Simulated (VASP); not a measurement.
# MoSe2 (P6_3/mmc) in VASP: further runs

Aim: see how the results for MoSe2 move with the level of theory and the settings. Levels: PBE, PW91. Tasks: single point, relaxation of cell and atoms.

All numbers are computed with VASP 6.6.1; they aren't measurements. Logs are shortened: lines on timing, memory, paths and dates and some standing lists are left out, and cuts for length are marked.

### 1 The crystal as given

It takes space group P6_3/mmc (No. 194, hexagonal). Conventional cell: a = 3.288 Å, b = 3.288 Å, c = 12.900 Å, α = 90.00°, β = 90.00°, γ = 120.00°. Around Mo (site symmetry -6m2) lie 6 Se at 2.49 Å. Se (site symmetry 3m) is surrounded by 3 Mo at 2.49 Å.

### 2 Single point, PBE

INCAR

```
  PREC = Accurate
  ENCUT = 520
  EDIFF = 1E-6
  ISMEAR = 0
  SIGMA = 0.011
  LREAL = False
  LASPH = True
  NELM = 80
  ALGO = Normal
  ISIF = 2
  LWAVE = False
  LCHARG = False
  GGA = PE
```

KPOINTS

```
regular mesh
0
Gamma
  9 9 2
```

POSCAR

```
MoSe2
1.0
    3.2880000000      0.0000000000      0.0000000000
   -1.6440000000      2.8474915276      0.0000000000
    0.0000000000      0.0000000000     12.9000000000
Mo Se
2 4
Direct
    0.6666666667      0.3333333333      0.7500000000
    0.3333333333      0.6666666667      0.2500000000
    0.6666666667      0.3333333333      0.3750000000
    0.3333333333      0.6666666667      0.8750000000
    0.6666666667      0.3333333333      0.1250000000
    0.3333333333      0.6666666667      0.6250000000
```

Potentials or basis: VASP PAW PBE potentials, release 64 (Mo_sv, Se).

Run with:

```
cat potpaw_PBE.64/Mo_sv/POTCAR potpaw_PBE.64/Se/POTCAR > POTCAR
mpirun -np 1 vasp_std > vasp.out
```

OUTCAR:

```text
PREC = Accurate
   ENCUT = 520
   EDIFF = 1E-6
   ISMEAR = 0
   LREAL = False
   LASPH = True
   NELM = 80
   ISIF = 2
   GGA = PE

 ion  position               nearest neighbor table
   1  0.667  0.333  0.750-   4 2.49   6 2.49   4 2.49   6 2.49   4 2.49   6 2.49
   2  0.333  0.667  0.250-   3 2.49   5 2.49   3 2.49   5 2.49   3 2.49   5 2.49
   3  0.667  0.333  0.375-   2 2.49   2 2.49   2 2.49
   4  0.333  0.667  0.875-   1 2.49   1 2.49   1 2.49
   5  0.667  0.333  0.125-   2 2.49   2 2.49   2 2.49
   6  0.333  0.667  0.625-   1 2.49   1 2.49   1 2.49

  LATTYP: Found a hexagonal cell.
 ALAT       =     3.2880000000
 C/A-ratio  =     3.9233576642

  Lattice vectors:

 A1 = (   3.2880000000,   0.0000000000,   0.0000000000)
 A2 = (  -1.6440000000,   2.8474915276,   0.0000000000)
 A3 = (   0.0000000000,   0.0000000000,  12.9000000000)

Analysis of symmetry for initial positions (statically):
=====================================================================
 Subroutine PRICEL returns:
 Original cell was already a primitive cell.

 Routine SETGRP: Setting up the symmetry group for a
 hexagonal supercell.

 Subroutine GETGRP returns: Found 24 space group operations
 (whereof 12 operations were pure point group operations)
 out of a pool of 24 trial point group operations.

The static configuration has the point symmetry D_3d.
 The point group associated with its full space group is D_6h.

Analysis of symmetry for dynamics (positions and initial velocities):
=====================================================================
 Subroutine PRICEL returns:
 Original cell was already a primitive cell.

 Routine SETGRP: Setting up the symmetry group for a
 hexagonal supercell.

 Subroutine GETGRP returns: Found 24 space group operations
 (whereof 12 operations were pure point group operations)
 out of a pool of 24 trial point group operations.

The dynamic configuration has the point symmetry D_3d.
 The point group associated with its full space group is D_6h.

 Subroutine INISYM returns: Found 24 space group operations
 (whereof 12 operations are pure point group operations),
 and found     1 'primitive' translations

----------------------------------------------------------------------------------------

                                     Primitive cell

  volume of cell :     120.7769

  direct lattice vectors                    reciprocal lattice vectors
     3.288000000  0.000000000  0.000000000     0.304136253  0.175593148  0.000000000
    -1.644000000  2.847491528  0.000000000     0.000000000  0.351186295  0.000000000
     0.000000000  0.000000000 12.900000000     0.000000000  0.000000000  0.077519380

  length of vectors
     3.288000000  3.288000000 12.900000000     0.351186295  0.351186295  0.077519380

  position of ions in fractional coordinates (direct lattice)
     0.666666667  0.333333333  0.750000000
     0.333333333  0.666666667  0.250000000
     0.666666667  0.333333333  0.375000000
     0.333333333  0.666666667  0.875000000
     0.666666667  0.333333333  0.125000000
     0.333333333  0.666666667  0.625000000

  ion indices of the primitive-cell ions
   primitive index   ion index
                 1           1
                 2           2
                 3           3
                 4           4
                 5           5
                 6           6

----------------------------------------------------------------------------------------

 KPOINTS: regular mesh

Automatic generation of k-mesh.
 Grid dimensions read from file:
 generate k-points for:    9    9    2

 Generating k-lattice:

  Cartesian coordinates                     Fractional coordinates (reciprocal lattice)
     0.033792917  0.019510350  0.000000000     0.111111111  0.000000000  0.000000000
     0.000000000  0.039020699  0.000000000     0.000000000  0.111111111  0.000000000
     0.000000000  0.000000000  0.038759690     0.000000000  0.000000000  0.500000000

  Length of vectors
     0.039020699  0.039020699  0.038759690

  Shift w.r.t. Gamma in fractional coordinates (k-lattice)
     0.000000000  0.000000000  0.000000000

 Subroutine IBZKPT returns following result:
 ===========================================

 Found     24 irreducible k-points:

 Following reciprocal coordinates:
            Coordinates               Weight
  0.000000  0.000000  0.000000      1.000000
  0.111111  0.000000  0.000000      6.000000
  0.222222 -0.000000  0.000000      6.000000
  0.333333  0.000000  0.000000      6.000000
  0.444444 -0.000000  0.000000      6.000000
  0.111111  0.111111  0.000000      6.000000
[... 16 lines left out ...]
  0.333333  0.222222  0.500000     12.000000
  0.333333  0.333333  0.500000      2.000000
   k-points           NKPTS =     24   k-points in BZ     NKDIM =     24   number of bands    NBANDS=     31
   number of dos      NEDOS =    301   number of ions     NIONS =      6
   total plane-waves  NPLWV =  55296
   dimension x,y,z NGX =    24 NGY =   24 NGZ =   96
   dimension x,y,z NGXF=    48 NGYF=   48 NGZF=  192
   ions per type =               2   4
   NGX,Y,Z   is equivalent  to a cutoff of  12.13, 12.13, 12.37 a.u.
   NGXF,Y,Z  is equivalent  to a cutoff of  24.27, 24.27, 24.74 a.u.
 SYSTEM =  unknown system
   PREC   = accura    normal or accurate (medium, high low for compatibility)
   ISTART =      0    job   : 0-new  1-cont  2-samecut
   ICHARG =      2    charge: 1-file 2-atom 10-const
   ISPIN  =      1    spin polarized calculation?
   LNONCOLLINEAR =      F non collinear calculations
   LSORBIT =      F    spin-orbit coupling
   LASPH  =      T    aspherical Exc in radial PAW
   ENCUT  =  520.0 eV  38.22 Ry    6.18 a.u.   6.11  6.11 23.99*2*pi/ulx,y,z
   NELM   =     80;   NELMIN=  2; NELMDL= -5     # of ELM steps
   EDIFF  = 0.1E-05   stopping-criterion for ELM
   LREAL  =      F    real-space projection
   EDIFFG = 0.1E-04   stopping-criterion for IOM
   NSW    =      0    number of steps for IOM
   IBRION =     -1    ionic relax: 0-MD 1-quasi-New 2-CG
   NFREE  =      0    steps in history (QN), initial steepest desc. (CG)
   ISIF   =      2    stress and relaxation
   ISYM   =      2    0-nonsym 1-usesym 2-fastsym
   POTIM  = 0.5000    time-step for ionic-motion
   TEBEG  =    0.0;   TEEND  =   0.0 temperature during run
   PSTRESS=    0.0 pullay stress
   NELECT =      52.0000    total number of electrons
   NUPDOWN=      -1.0000    fix difference up-down
   EMIN   =  10.00;   EMAX   =-10.00  energy-range for DOS
   EFERMI =   0.00;   METHOD = LEGACY
   ISMEAR =     0;   SIGMA  =   0.01  broadening in eV -4-tet -1-fermi 0-gaus
   EFERMI_NEDOS =   21; number of points for ismear=-14 and -15
   IALGO  =     38    algorithm
   IMIX   =      4    mixing-type and parameters
     AMIX     =   0.40;   BMIX     =  1.00
     AMIX_MAG =   1.60;   BMIX_MAG =  1.00
  volume/ion in A,a.u.               =      20.13       135.84
  Fermi-wavevector in a.u.,A,eV,Ry     =   1.236179  2.336039 20.791580  1.528138
  Thomas-Fermi vector in A             =   2.370798
   LORBIT       =      0    0 simple, 1 ext, 2 COOP (PROOUT), +10 PAW based schemes
   GGA     = PE    functional components
   LHFCALC =     F    Hartree Fock is set to
   AEXX    =    0.0000 exact exchange contribution
   IVDW    =     0    specifies the selected vdW correction
   LEPSILON=     F    determine dielectric tensor
   LRPA    =     F    only Hartree local field effects (RPA)
 non-spin polarized calculation
 Gauss-broadening in eV      SIGMA  =   0.01
  energy-cutoff  :      520.00
  volume of cell :      120.78
 maximum number of plane-waves:      3288
   NGX = 13   NGY = 13   NGZ = 47

 number of electron      52.0000001 magnetization

 Free energy of the ion-electron system (eV)
  ---------------------------------------------------
  ext. energy  EPLUGINS =         0.00000000
  ---------------------------------------------------
  free energy    TOTEN  =       -39.72224163 eV

  energy without entropy =      -39.72224163  energy(sigma->0) =      -39.72224163

 E-fermi :   6.6471     XC(G=0): -10.6391

 val. band max:        6.5888179811   @ k =   0.0000   0.0000   0.0000
 cond. band min:       7.4694243891   @ k =   0.3333   0.3333   0.0000
 fundamental gap:      0.8806064080
 Fermi energy:         6.6470646748

 k-point     1 :       0.0000    0.0000    0.0000
  band No.  band energies     occupation
      1     -54.7046      2.00000
      2     -54.7046      2.00000
      3     -28.8844      2.00000
      4     -28.8843      2.00000
      5     -28.7110      2.00000
      6     -28.7110      2.00000
[... 23 lines left out ...]
     30       9.0444      0.00000
     31       9.2836      0.00000

 k-point     2 :       0.1111    0.0000    0.0000
  band No.  band energies     occupation
      1     -54.7017      2.00000
      2     -54.7017      2.00000
      3     -28.8772      2.00000
      4     -28.8772      2.00000
      5     -28.7442      2.00000
      6     -28.7442      2.00000
[... 23 lines left out ...]
     30       8.9621      0.00000
     31       8.9983      0.00000

 k-point     3 :       0.2222   -0.0000    0.0000
  band No.  band energies     occupation
      1     -54.6942      2.00000
      2     -54.6942      2.00000
      3     -28.8591      2.00000
      4     -28.8591      2.00000
      5     -28.8274      2.00000
      6     -28.8274      2.00000
[... 23 lines left out ...]
     30       8.6546      0.00000
     31       8.6788      0.00000

 k-point     4 :       0.3333    0.0000    0.0000
  band No.  band energies     occupation
      1     -54.6856      2.00000
      2     -54.6856      2.00000
      3     -28.9206      2.00000
      4     -28.9206      2.00000
      5     -28.8385      2.00000
      6     -28.8385      2.00000
[... 635 lines left out ...]
     30       8.3229      0.00000
     31       9.0024      0.00000

 k-point    23 :       0.3333    0.2222    0.5000
  band No.  band energies     occupation
      1     -54.6775      2.00000
      2     -54.6775      2.00000
      3     -28.9481      2.00000
      4     -28.9481      2.00000
      5     -28.8393      2.00000
      6     -28.8393      2.00000
[... 23 lines left out ...]
     30       8.7104      0.00000
     31       9.1215      0.00000

 k-point    24 :       0.3333    0.3333    0.5000
  band No.  band energies     occupation
      1     -54.6761      2.00000
      2     -54.6761      2.00000
      3     -28.9232      2.00000
      4     -28.9232      2.00000
      5     -28.8845      2.00000
      6     -28.8845      2.00000
[... 23 lines left out ...]
     30       8.7957      0.00000
     31       9.3079      0.00000

------------------------ aborting loop because EDIFF is reached ----------------------------------------

  FORCE on cell =-STRESS in cart. coord.  units (eV):
  Direction    XX          YY          ZZ          XY          YZ          ZX
  --------------------------------------------------------------------------------------
  -------------------------------------------------------------------------------------
  Total        4.8911386      4.8911386      9.0555981      0.0000000     -0.0000000      0.0000000
  in kB       64.8838471     64.8838471    120.1278661      0.0000000     -0.0000000      0.0000000
  external PRESSURE =      83.2985201 kB  Pullay stress =       0.0000000 kB

 VOLUME and BASIS-vectors are now :
 -----------------------------------------------------------------------------
  energy-cutoff  :      520.00
  volume of cell :      120.78
      direct lattice vectors                 reciprocal lattice vectors
     3.288000000  0.000000000  0.000000000     0.304136253  0.175593148  0.000000000
    -1.644000000  2.847491528  0.000000000     0.000000000  0.351186295  0.000000000
     0.000000000  0.000000000 12.900000000     0.000000000  0.000000000  0.077519380

 POSITION                                       TOTAL-FORCE (eV/Angst)
 -----------------------------------------------------------------------------------
      1.64400      0.94916      9.67500        -0.000000     -0.000000     -0.000000
     -0.00000      1.89833      3.22500         0.000000      0.000000     -0.000000
      1.64400      0.94916      4.83750         0.000000     -0.000000      1.145230
     -0.00000      1.89833     11.28750         0.000000     -0.000000      1.145230
      1.64400      0.94916      1.61250        -0.000000     -0.000000     -1.145230
     -0.00000      1.89833      8.06250        -0.000000     -0.000000     -1.145230
 -----------------------------------------------------------------------------------
    total drift:                               -0.000000      0.000000     -0.000000

  FREE ENERGIE OF THE ION-ELECTRON SYSTEM (eV)
  ---------------------------------------------------
  free  energy   TOTEN  =       -39.7222416282 eV

  energy  without entropy=      -39.7222416282  energy(sigma->0) =      -39.72224163
```

Wall time 1.9 min (1 thread of Intel Xeon Platinum 8488C (Sapphire Rapids), shared host); peak memory 0.25 GiB.

Results:

```
Free energy            : -39.7222 eV
Pressure               : 8.3 GPa
Largest force          : 1.145 eV/Å
Band gap on the k mesh : 0.88 eV, indirect (least direct gap 1.38 eV)
```

Forces in eV/Å, atoms in the order of the input:
```
Mo   0.000  0.000  0.000
Mo   0.000  0.000  0.000
Se   0.000  0.000  1.145
Se   0.000  0.000  1.145
Se   0.000  0.000 -1.145
Se   0.000  0.000 -1.145
```

Levels at points of the mesh, in eV from the valence-band top:
```tsv
k point	band 22	band 23	band 24	band 25	band 26	band 27	band 28	band 29	band 30	band 31
(0.00, 0.00, 0.00)	-1.84	-1.84	-1.09	-0.88	0.00	2.41	2.41	2.46	2.46	2.69
(0.00, 0.00, 0.50)	-1.86	-1.86	-1.86	-0.20	-0.20	2.42	2.42	2.42	2.42	2.79
```

Caveat: an odd mesh through Γ misses points on the zone boundary, where band edges often lie; the cell's inner coordinates are idealised or old, which leaves forces on the atoms; this functional lacks dispersion, which binds the layers, so the pressure and a relaxed spacing across them are unreliable. A hybrid or GW would open this gap; PBE tends to underestimate it.

### 3 Relaxation of cell and atoms, PW91

INCAR

```
ALGO = Normal ; EDIFF = 1E-6
EDIFFG = -0.02 ; ENCUT = 600
GGA = 91 ; IBRION = 2
ISIF = 3 ; ISMEAR = -1
LASPH = T ; LCHARG = F
LREAL = F ; LWAVE = F
NELM = 100 ; NSW = 60
PREC = Accurate ; SIGMA = 0.05
```

KPOINTS

```
k-points
0
Gamma
  9 9 2
```

POSCAR is that of step 2.

Potentials or basis: VASP PAW PBE potentials, release 64 (Mo_sv, Se).

Run with:

```
cat potpaw_PBE.64/Mo_sv/POTCAR potpaw_PBE.64/Se/POTCAR > POTCAR
mpirun -np 1 vasp_std > vasp.out
```

OUTCAR:

```text
EDIFF = 1E-6
   EDIFFG = -0.02
   ENCUT = 600
   GGA = 91
   IBRION = 2
   ISIF = 3
   ISMEAR = -1
   LASPH = T
   LREAL = F
   NELM = 100
   NSW = 60
   PREC = Accurate

 ion  position               nearest neighbor table
   1  0.667  0.333  0.750-   4 2.49   6 2.49   4 2.49   6 2.49   4 2.49   6 2.49
   2  0.333  0.667  0.250-   3 2.49   5 2.49   3 2.49   5 2.49   3 2.49   5 2.49
   3  0.667  0.333  0.375-   2 2.49   2 2.49   2 2.49
   4  0.333  0.667  0.875-   1 2.49   1 2.49   1 2.49
   5  0.667  0.333  0.125-   2 2.49   2 2.49   2 2.49
   6  0.333  0.667  0.625-   1 2.49   1 2.49   1 2.49

  LATTYP: Found a hexagonal cell.
 ALAT       =     3.2880000000
 C/A-ratio  =     3.9233576642

  Lattice vectors:

 A1 = (   3.2880000000,   0.0000000000,   0.0000000000)
 A2 = (  -1.6440000000,   2.8474915276,   0.0000000000)
 A3 = (   0.0000000000,   0.0000000000,  12.9000000000)

Analysis of symmetry for initial positions (statically):
[... 1124 lines left out ...]

[... ionic steps 4 to 25 ...]

--------------------------------------- Ionic step       26  -------------------------------------------

 number of electron      52.0000001 magnetization

------------------------ aborting loop because EDIFF is reached ----------------------------------------
[... 75 lines left out ...]
--------------------------------------- Ionic step       28  -------------------------------------------

 number of electron      52.0000000 magnetization

 Free energy of the ion-electron system (eV)
  ---------------------------------------------------
  ext. energy  EPLUGINS =         0.00000000
  ---------------------------------------------------
  free energy    TOTEN  =       -39.99082954 eV

  energy without entropy =      -39.99082932  energy(sigma->0) =      -39.99082943

 E-fermi :   5.2832     XC(G=0):  -9.8326

 val. band max:        4.6709005818   @ k =   0.0000   0.0000   0.0000
 cond. band min:       5.9947995548   @ k =   0.3333   0.3333   0.0000
 fundamental gap:      1.3238989729
 Fermi energy:         5.2832268616

 k-point     1 :       0.0000    0.0000    0.0000
  band No.  band energies     occupation
      1     -56.0829      2.00000
      2     -56.0829      2.00000
      3     -30.3437      2.00000
      4     -30.3437      2.00000
      5     -30.1902      2.00000
      6     -30.1902      2.00000
[... 838 lines left out ...]
  FREE ENERGIE OF THE ION-ELECTRON SYSTEM (eV)
  ---------------------------------------------------
  free  energy   TOTEN  =       -39.9908295386 eV

  energy  without entropy=      -39.9908293159  energy(sigma->0) =      -39.99082943

 reached required accuracy - stopping structural energy minimisation
```

Run time: 27 min. Hardware: 1 thread of Intel Xeon Platinum 8488C (Sapphire Rapids), shared host; peak memory 0.34 GiB.

What came out:

```
Free energy                            : -39.9908 eV
Relaxed volume                         : 23.09 Å³/atom
Relaxed cell                           : a = 3.330 Å, b = 3.330 Å, c = 14.427 Å, α = 90.00°, β = 90.00°, γ = 120.00°
Space group after relaxing (to 0.05 Å) : P6_3/mmc (No. 194)
Energy gained by relaxing              : 44.1 meV/atom
Ionic steps                            : 28
Pressure after relaxing                : 0.0 GPa
Largest force after relaxing           : 0.012 eV/Å
Band gap on the k mesh                 : 1.32 eV, indirect (least direct gap 1.40 eV)
```

Forces on the atoms (eV/Å):
```
Mo   0.000  0.000  0.000
Mo   0.000  0.000  0.000
Se   0.000  0.000 -0.012
Se   0.000  0.000 -0.012
Se   0.000  0.000  0.012
Se   0.000  0.000  0.012
```

Step by step:
| step | energy change (eV) | largest force (eV/Å) | pressure (GPa) | volume (Å³) |
| --- | --- | --- | --- | --- |
| 1 | 0.0000 | 1.2018 | 8.81 | 120.78 |
| 2 | 0.5546 | 2.0032 | -11.67 | 141.13 |
| 3 | -0.2237 | 0.1636 | -0.29 | 127.35 |
| 4 | -0.2243 | 0.1120 | 0.06 | 127.05 |
| 5 | -0.2242 | 0.0893 | 0.20 | 126.93 |
| 6 | -0.2275 | 0.0938 | 0.21 | 127.18 |
| 7 | -0.2350 | 0.1062 | 0.29 | 127.95 |
| 8 | -0.2418 | 0.1299 | 0.48 | 129.45 |
| 9 | -0.2443 | 0.1238 | 0.38 | 129.87 |
| 10 | -0.2504 | 0.1057 | 0.12 | 131.11 |
| 11 | -0.2564 | 0.0674 | -0.35 | 133.63 |
| 12 | -0.2566 | 0.0583 | -0.45 | 134.21 |
| 13 | -0.2582 | 0.0391 | 0.08 | 134.44 |
| 14 | -0.2583 | 0.0510 | 0.14 | 134.46 |
| 15 | -0.2600 | 0.0354 | 0.20 | 134.86 |
| 16 | -0.2616 | 0.0016 | 0.37 | 135.78 |
| 17 | -0.2621 | 0.0994 | -0.29 | 137.13 |
| 18 | -0.2623 | 0.0619 | -0.04 | 136.62 |
| 19 | -0.2632 | 0.0327 | -0.08 | 137.17 |
| 20 | -0.2633 | 0.0153 | -0.11 | 137.51 |
| 21 | -0.2634 | 0.0243 | 0.16 | 137.39 |
| 22 | -0.2634 | 0.0122 | 0.07 | 137.43 |
| 23 | -0.2636 | 0.0007 | 0.09 | 137.51 |
| 24 | -0.2637 | 0.0135 | 0.11 | 137.61 |
| 25 | -0.2638 | 0.0360 | -0.03 | 137.94 |
| 26 | -0.2638 | 0.0406 | -0.07 | 138.02 |
| 27 | -0.2640 | 0.0333 | -0.05 | 138.15 |
| 28 | -0.2643 | 0.0123 | -0.03 | 138.53 |

Final structure:
```
Mo Se
1.0
     3.32986    0.00000    0.00000
    -1.66493    2.88374    0.00000
     0.00000    0.00000   14.42661
Mo Se
2 4
Direct
  0.66667 0.33333 0.75000
  0.33333 0.66667 0.25000
  0.66667 0.33333 0.36581
  0.33333 0.66667 0.86581
  0.66667 0.33333 0.13419
  0.33333 0.66667 0.63419
```

Caveat: the PAW data sets were made with another functional, which shifts forces and pressure a little; an odd mesh through Γ misses points on the zone boundary, where band edges often lie; this functional lacks dispersion, which binds the layers, so the pressure and a relaxed spacing across them are unreliable; the volume moved by +15 % from the deposited cell, more than functionals usually miss.

[end of part 1 of 2]
